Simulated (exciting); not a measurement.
MnV: single point with RPBE

Crystal: MnV.

```
Mn V
1.0
     2.90000    0.00000    0.00000
     0.00000    2.90000    0.00000
     0.00000    0.00000    2.90000
Mn V
1 1
Direct
  0.00000 0.00000 0.00000
  0.50000 0.50000 0.50000
```

```
Program                                  : exciting sodium
Task                                     : single point
Functional                               : RPBE
Potentials or basis                      : all-electron LAPW+lo, shipped species files, valence relativity iora*
rgkmax                                   : 9
k mesh                                   : 9 × 9 × 9
Occupations                              : gaussian, width 0.1 eV
Spin                                     : collinear spin, ferromagnetic start
outputlevel                              : normal
reducebf                                 : 0.5
gmaxvr (cutoff of density and potential) : 14 1/bohr
lmaxapw (and lmaxmat)                    : 10
lmaxvr                                   : 8
nempty                                   : 28
Valence relativity                       : iora*
epsengy                                  : 1e-05 Ha
epspot                                   : 1e-05 Ha
maxscl                                   : 90
Muffin-tin radii                         : Mn 2.0, V 2.0 bohr
```

| Property | Result |
| --- | --- |
| Band gap on the k mesh | none (metal or under the smearing width) |
| Net moment | 0.00 μB per cell |
| All electrons inside the program's atomic spheres | Mn 23.02; V 20.66 (radii Mn 2.0, V 2.0 bohr) |
| Density of states at the Fermi level | 0.89 states/eV per cell |

Levels at points of the mesh, in eV from the Fermi level:
Spin up:
| k point | band 10 | band 11 | band 12 | band 13 | band 14 | band 15 | band 16 | band 17 | band 18 | band 19 |
| --- | --- | --- | --- | --- | --- | --- | --- | --- | --- | --- |
| (0.00, 0.00, 0.00) | -3.96 | -3.96 | -0.84 | -0.84 | -0.84 | 1.21 | 1.21 | 2.58 | 2.58 | 2.58 |
Spin down:
```
           k point  band 11  band 12  band 13  band 14  band 15  band 16  band 17  band 18
(0.00, 0.00, 0.00)    -3.96    -0.84    -0.84    -0.84     1.21     1.21     2.58     2.58
```

Wall time 2.1 min on 1 thread of Arm Neoverse V2, on a shared host, peak memory 0.16 GiB.

Caveat: the starting moments collapsed, and a magnetic state may lie lower; the log's total energy holds no entropy term; the free energy is that total less TS from the occupations.
